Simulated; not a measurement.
In2Au: band structure with PBE

In2Au:

```xyz
3
Lattice="0.0000 3.2510 3.2510 3.2510 0.0000 3.2510 3.2510 3.2510 0.0000" Properties=species:S:1:pos:R:3 pbc="T T T"
Au    0.0000    0.0000    0.0000
In    4.8765    4.8765    4.8765
In    1.6255    1.6255    1.6255
```

```json
{
 "Program": "unnamed code",
 "Task": "band structure",
 "Functional": "PBE",
 "Potentials or basis": "built-in PAW",
 "Cutoff": "420 eV (not typed: the program's choice for these potentials)",
 "k mesh": "7 × 7 × 7",
 "Occupations": "fermi-dirac, width 0.05 eV",
 "Spin": "no spin polarisation",
 "Path": "[[\"G\", \"X\", \"W\", \"K\", \"G\", \"L\", \"U\", \"W\", \"L\", \"K\"], [\"U\", \"X\"]]",
 "Points for each segment of the path": "14"
}
```

* Pressure: 6.0 GPa
* Band gap on the k mesh: none (metal or under the smearing width)

Levels at the corners of the path, in eV from the Fermi level:
| point | band 20 | band 21 | band 22 | band 23 | band 24 | band 25 | band 26 | band 27 |
| --- | --- | --- | --- | --- | --- | --- | --- | --- |
| Γ | -4.85 | 0.28 | 3.05 | 3.05 | 3.05 | 3.71 | 3.71 | 3.71 |
| X | -4.88 | -4.32 | -1.95 | -1.95 | -0.29 | 2.39 | 9.00 | 9.00 |
| W | -4.62 | -3.97 | -3.97 | -2.19 | 3.62 | 3.62 | 5.02 | 5.76 |
| K | -4.83 | -4.38 | -3.41 | -1.20 | 1.03 | 4.38 | 6.60 | 6.70 |
| Γ | -4.85 | 0.28 | 3.05 | 3.05 | 3.05 | 3.71 | 3.71 | 3.71 |
| L | -4.86 | -4.73 | 0.81 | 0.81 | 1.74 | 2.76 | 3.59 | 3.59 |
| U | -4.83 | -4.38 | -3.41 | -1.20 | 1.03 | 4.38 | 6.60 | 6.70 |
| W | -4.62 | -3.97 | -3.97 | -2.19 | 3.62 | 3.62 | 5.02 | 5.76 |
| L | -4.86 | -4.73 | 0.81 | 0.81 | 1.74 | 2.76 | 3.59 | 3.59 |
| K | -4.83 | -4.38 | -3.41 | -1.20 | 1.03 | 4.38 | 6.60 | 6.70 |
| U | -4.83 | -4.38 | -3.41 | -1.20 | 1.03 | 4.38 | 6.60 | 6.70 |
| X | -4.88 | -4.32 | -1.95 | -1.95 | -0.29 | 2.39 | 9.00 | 9.00 |

Run time: 4.5 s on 2 threads of Arm Neoverse V1, with other jobs on the host, peak memory 0.4 GiB.

Caveat: spin-orbit coupling is left out, which moves the levels of the heavy elements.
